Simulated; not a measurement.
# MoS2 (P6_3/mmc): notebook, part 2 of 2

## Step 5: Band structure, PBE

Input file input.yaml:

```yaml
crystal:
  lattice:
    - [3.169, 0.0, 0.0]
    - [-1.5845, 2.7444345046, 0.0]
    - [0.0, 0.0, 12.324]
  atoms:
    - { symbol: Mo, position: [0.6666666667, 0.3333333333, 0.75] }
    - { symbol: Mo, position: [0.3333333333, 0.6666666667, 0.25] }
    - { symbol: S, position: [0.6666666667, 0.3333333333, 0.377] }
    - { symbol: S, position: [0.3333333333, 0.6666666667, 0.877] }
    - { symbol: S, position: [0.6666666667, 0.3333333333, 0.123] }
    - { symbol: S, position: [0.3333333333, 0.6666666667, 0.623] }
kpoints:
  mp_grid: { grid: [10, 10, 3] }
  band_path:
    path:
      - [0.0, 0.0, 0.0]
      - [0.5, 0.0, 0.0]
      - [0.3333333333, 0.3333333333, 0.0]
      - [0.0, 0.0, 0.0]
      - [0.0, 0.0, 0.5]
      - [0.5, 0.0, 0.5]
      - [0.3333333333, 0.3333333333, 0.5]
      - [0.0, 0.0, 0.5]
    npoints: 6
scf:
  occupations: { method: fermi_dirac, width: 0.05 }
hamiltonian:
  xc: pbe
  pseudopotentials: { kind: all_electron, lapw: { basis_error: 0.002 } }
output:
  forces: true
  stress: true
  eigenvalues: true
```

Potentials or basis: all-electron LAPW, scalar-relativistic.

Launch:

```sh
dft run input.yaml --threads 4 --pin off --max-ram 12288MiB --backend cpu --events-out ev --progress --plain --runs-dir out
```

Log:

```text
Warning: RAYON_NUM_THREADS=4 ignored (pool sized by the plan → 4); use --threads N
LAPW: plane waves up to 7.949 Å⁻¹, error target 2.0e-3 eV per atom; small_component_spin mean_spin; S in spheres of 1.063 Å, 14 of its electrons in bands, Dirac shells []; Mo in spheres of 1.345 Å, 30 of its electrons in bands, Dirac shells [] (how accurate: hamiltonian.pseudopotentials.lapw.basis_error, Limitations)
Engine: dft, x86_64-unknown-linux-gnu
Pseudopotentials: kind: all_electron
Pseudopotential: Mo, LAPW, valence charge 30, lapw/all_electron/scalar/gaussian/Mo, Koelling and Harmon's equation, gaussian nucleus
Pseudopotential: S, LAPW, valence charge 14, lapw/all_electron/scalar/gaussian/S, Koelling and Harmon's equation, gaussian nucleus
Functional definition: PBE
  parameter kappa = 0.804
  parameter beta = 0.06672455060314922
  exchange = pbe_x(kappa = kappa, mu = beta*pi^2/3)
  correlation = pbe_c(beta = beta)
Crystal: 6 atoms, lattice volume = 107.183 Å³
[... 42 lines left out ...]
  Basis errors (estimates in eV, not in F): energy 9.1e-4 per atom: plane waves 8.2e-4 (4.8e-4 summed), levels above the bands 1.5e-63, relativity 5.1e-8, radial functions 8.6e-5, core shells 2.5e-7; eigenvalues (radial functions only) 2.4e-6; not estimated: angular momenta, meshes, grids; target (lapw.basis_error) 2.0e-3; muffin-tin radii S 1.063 Å, Mo 1.345 Å
--- Forces (eV/Å), atoms counted from 1 ---
  atom   1  Mo     0.00000000     0.00000000     0.00000000
  atom   2  Mo     0.00000000    -0.00000000     0.00000000
  atom   3  S      0.00000000     0.00000000    -0.06431003
  atom   4  S     -0.00000000    -0.00000000    -0.06431003
  atom   5  S      0.00000000     0.00000000     0.06431003
  atom   6  S     -0.00000000    -0.00000000     0.06431003
  max |Σ_I F_I| component: 1.33e-17 eV/Å
--- Stress (GPa, compression-positive) ---
        1.875066      -0.000000      -0.000000
       -0.000000       1.875066      -0.000000
       -0.000000      -0.000000       2.285043
  P = ⅓ Tr σ = 2.0117 GPa (20.117 kbar)
--- Band table (eV; the first three rows and the last of 28) ---
  k-point 0: bands = ["-364.1690", "-364.1690", "-364.1498", "-364.1498", "-364.1498", "-364.1498", "-206.0500", "-206.0500", "-206.0500", "-206.0500", "-206.0379", "-206.0379", "-206.0288", "-206.0288", "-206.0288", "-206.0288", "-193.7189", "-193.7189", "-193.7189", "-193.7189", "-138.5116", "-138.5116", "-138.5116", "-138.5116", "-138.5116", "-138.5116", "-138.5116", "-138.5116", "-138.4635", "-138.4635", "-138.4635", "-138.4635", "-49.3021", "-49.3021", "-23.4463", "-23.4462", "-23.2250", "-23.2250", "-23.2250", "-23.2250", "-2.7377", "-2.4674", "-1.5276", "-1.0846", "5.3548", "6.3879", "8.7292", "8.9451", "8.9451", "8.9583", "8.9583", "10.0396", "10.0396", "10.0862", "10.0862", "11.0281", "11.0683", "12.2126", "14.3123", "14.3123", "14.3403", "14.3403", "14.4781", "14.4781", "14.6503", "14.6503", "17.7501", "17.8793", "20.2805", "20.8002"]
  k-point 1: bands = ["-364.1690", "-364.1690", "-364.1498", "-364.1498", "-364.1498", "-364.1498", "-206.0500", "-206.0500", "-206.0500", "-206.0500", "-206.0379", "-206.0379", "-206.0288", "-206.0288", "-206.0288", "-206.0288", "-193.7189", "-193.7189", "-193.7189", "-193.7189", "-138.5116", "-138.5116", "-138.5116", "-138.5116", "-138.5116", "-138.5116", "-138.5116", "-138.5116", "-138.4635", "-138.4635", "-138.4635", "-138.4635", "-49.3021", "-49.3021", "-23.4463", "-23.4463", "-23.2250", "-23.2250", "-23.2250", "-23.2250", "-2.6837", "-2.5526", "-1.4012", "-1.1839", "5.5610", "6.0564", "8.9483", "8.9483", "8.9549", "8.9549", "9.2064", "10.0512", "10.0512", "10.0746", "10.0746", "10.1377", "11.7230", "12.0980", "14.3138", "14.3138", "14.3252", "14.3252", "14.5290", "14.5290", "14.6124", "14.6124", "17.7879", "17.8521", "20.4031", "20.6678"]
  k-point 2: bands = ["-364.1690", "-364.1690", "-364.1498", "-364.1498", "-364.1498", "-364.1498", "-206.0500", "-206.0500", "-206.0500", "-206.0500", "-206.0379", "-206.0379", "-206.0288", "-206.0288", "-206.0288", "-206.0288", "-193.7189", "-193.7189", "-193.7189", "-193.7189", "-138.5116", "-138.5116", "-138.5116", "-138.5116", "-138.5116", "-138.5116", "-138.5116", "-138.5116", "-138.4635", "-138.4635", "-138.4635", "-138.4635", "-49.2984", "-49.2984", "-23.4389", "-23.4388", "-23.2630", "-23.2630", "-23.2336", "-23.2336", "-2.5873", "-2.3195", "-1.4559", "-1.0316", "5.5260", "6.5536", "8.4419", "8.6134", "8.6399", "9.0959", "9.1171", "9.5204", "9.8040", "9.8573", "10.1839", "11.0777", "11.1824", "11.9195", "14.1549", "14.1840", "14.2309", "14.3000", "14.3619", "14.5011", "14.5401", "14.6162", "18.4316", "18.5505", "20.7627", "20.8635"]
  k-point 27: bands = ["-364.1690", "-364.1690", "-364.1498", "-364.1498", "-364.1498", "-364.1498", "-206.0500", "-206.0500", "-206.0500", "-206.0500", "-206.0379", "-206.0379", "-206.0288", "-206.0288", "-206.0288", "-206.0288", "-193.7189", "-193.7189", "-193.7189", "-193.7189", "-138.5116", "-138.5116", "-138.5116", "-138.5116", "-138.5116", "-138.5116", "-138.5116", "-138.5116", "-138.4635", "-138.4635", "-138.4635", "-138.4635", "-49.2583", "-49.2583", "-23.5331", "-23.5331", "-23.4477", "-23.4477", "-23.3592", "-23.3592", "-0.4802", "-0.4581", "-0.3922", "-0.3706", "6.1263", "6.2023", "6.6070", "6.6850", "7.6280", "7.6922", "7.8636", "7.9646", "8.5651", "8.7387", "9.3890", "9.5853", "11.3685", "11.4457", "13.3796", "13.4158", "14.3169", "14.7327", "14.9702", "15.0110", "16.2577", "16.4423", "18.5418", "18.9885", "19.5657", "19.8312"]
```

bands.tsv:

```text
[... 57 lines left out ...]
```

Wall time 8.5 s (4 threads of Intel Xeon 6975P-C (Granite Rapids), shared host); peak memory 0.67 GiB.

What came out:

* Free energy: -263811.6405 eV
* Pressure: 2.0 GPa
* Largest force: 0.064 eV/Å
* Band gap on the k mesh: 0.93 eV, indirect (least direct gap 1.87 eV)
* Band gap along the path: 0.89 eV, indirect (least direct gap 1.66 eV)

Forces in eV/Å, atoms in the order of the input:
```
Mo   0.000  0.000  0.000
Mo   0.000  0.000  0.000
S    0.000  0.000 -0.064
S    0.000  0.000 -0.064
S    0.000  0.000  0.064
S    0.000  0.000  0.064
```

Stress tensor (GPa, compression positive):
```
1.88 0.00 0.00
0.00 1.88 0.00
0.00 0.00 2.29
```

Levels at the corners of the path, in eV from the valence-band top:
```csv
point,band 56,band 57,band 58,band 59,band 60,band 61
Γ,-1.18,-1.14,0.00,2.10,2.10,2.13
M,-1.53,-1.40,-1.27,1.60,1.65,2.00
K,-2.70,-0.77,-0.60,1.05,1.05,1.84
Γ,-1.18,-1.14,0.00,2.10,2.10,2.13
A,-2.15,-0.27,-0.27,2.11,2.11,2.11
L,-1.63,-1.33,-1.33,1.62,1.62,2.14
H,-2.87,-0.69,-0.69,1.05,1.05,2.30
A,-2.15,-0.27,-0.27,2.11,2.11,2.11
```

Caveat: this functional lacks dispersion, which binds the layers, so the pressure and a relaxed spacing across them are unreliable.

## Step 6: Summary

| level | gap on the mesh (eV) | pressure (GPa) | largest force (eV/Å) |
| --- | --- | --- | --- |
| PBEsol | 0.88 | -2.9 | 0.31 |
| LDA | 0.85 | -5.6 | 0.48 |
| r2SCAN | 1.03 | 0.8 | 0.24 |
| PBE | 0.93 | 2.0 | 0.06 |

Alike in all rows: task band structure; potentials or basis all-electron LAPW, scalar-relativistic; no spin polarisation; cell as given; k mesh 10 × 10 × 3; cutoff (eV) 241; smearing fermi-dirac 0.05 eV; basis error allowed 0.002 eV/atom.

On the cell as given the gap runs from 0.81 eV (LDA) to 0.99 eV (r2SCAN). The pressure there spans -5.6 GPa (LDA) to 2.0 GPa (PBE); a positive pressure means that this level wants a larger cell, a negative one a smaller.

Caveats: this functional lacks dispersion, which binds the layers, so the pressure and a relaxed spacing across them are unreliable (some runs).

Compare energies only between runs with the same functional and basis.

## Step 7: Comparison with measurements

Step 2. Against the measured gap of MoS2, 1.3 eV (indirect; 300 K; “Multiwavelength excitation Raman Scattering Analysis of bulk and 2 dimensional MoS2: Vibrational properties of atomically thin MoS2 layers”, 2015, arxiv:1506.03228), the calculated 0.84 eV is off by -0.46 eV. Spin-orbit coupling on Mo is left out. The value is that of PBEsol, without temperature or zero-point motion. Semilocal functionals fall short of measured gaps as a rule.

Step 3. A measured gap of MoS2 is 1.3 eV (indirect; 300 K; “Multiwavelength excitation Raman Scattering Analysis of bulk and 2 dimensional MoS2: Vibrational properties of atomically thin MoS2 layers”, 2015, arxiv:1506.03228); the calculated 0.81 eV misses it by -0.49 eV. Spin-orbit coupling on Mo is left out. The value is that of LDA, without temperature or zero-point motion. Semilocal functionals fall short of measured gaps as a rule.

Step 4. A measured gap of MoS2 is 1.3 eV (indirect; 300 K; “Multiwavelength excitation Raman Scattering Analysis of bulk and 2 dimensional MoS2: Vibrational properties of atomically thin MoS2 layers”, 2015, arxiv:1506.03228); the calculated 0.99 eV misses it by -0.31 eV. Spin-orbit coupling on Mo is left out. The value is that of r2SCAN, without temperature or zero-point motion.

Step 5. Measured gap of MoS2: 1.3 eV (indirect; 300 K; “Multiwavelength excitation Raman Scattering Analysis of bulk and 2 dimensional MoS2: Vibrational properties of atomically thin MoS2 layers”, 2015, arxiv:1506.03228). This calculation gives 0.89 eV (-0.41 eV). Spin-orbit coupling on Mo is left out. The value is that of PBE, without temperature or zero-point motion. Semilocal functionals fall short of measured gaps as a rule.
